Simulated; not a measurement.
## Compressing Ta₄C₃: a fit and a missing row

Ta₄C₃, Pm-3m, a = 4.439 Å. The structure is a Materials Project entry; whether it is the stable form wasn't checked. The program: PBE, PAW, 420 eV, Γ-centred 8×8×8 mesh on 7 atoms, Gaussian smearing 0.10 eV; no spin polarisation. Symmetry fixes shape and atoms, so the cell is only scaled; pressure is positive in compression.

| V (Å³/atom) | P (GPa) |
| --- | --- |
| 10.999 | ? |
| 11.374 | 33.61 |
| 11.748 | 20.61 |
| 12.123 | 9.50 |
| 12.498 | -0.01 |
| 12.873 | -8.16 |
| 13.248 | -15.13 |
| 13.748 | -22.86 |

Problem. Take V0 = 12.498 Å³/atom, count pressures from its P0 = -0.01 GPa, fit the third-order Birch–Murnaghan form to the other rows, and predict the missing pressure.

Solution. With the Eulerian strain f = ½[(V0/V)^(2/3) − 1] and y = (P − P0)/[3f(1 + 2f)^(5/2)], the form is the line y = B0 + 1.5 B0 (B0′ − 4) f. Rows (f, y): 0.03242, 295.4; 0.02106, 294.4; 0.01026, 293.7; -0.00976, 292.4; -0.01905, 291.5; -0.03079, 290.0. Means f = 0.0006900, y = 292.90; Σ(Δf)² = 0.003003, ΣΔfΔy = 0.2417; the slope is their ratio. y = 292.8 + 80.48 f GPa, so B0 = 292.8 GPa and B0′ = 4 + 2 × (80.48)/(3 × 292.8) = 4.18. At V = 10.999, f = 0.04445, y = 296.38 and P = 48.89 GPa. The run gave 48.78 GPa, so the fit is 0.11 GPa too high, a small miss on the scale of the series.

Spin–orbit coupling is left out, which can shift energies with elements as heavy as these.

Wall time of the runs with 7 atoms in the input, where recorded: PBE cell relaxation, 9.5 s on 2 threads of AMD EPYC 7R43 (Zen 3); PBE single point (7 runs), 12 to 18 s each on 2 threads of Intel Xeon at 2.5 GHz (Skylake/Cascade Lake). The times give a sense of scale, and aren't a controlled comparison. The hosts were shared, and the program was a development build.
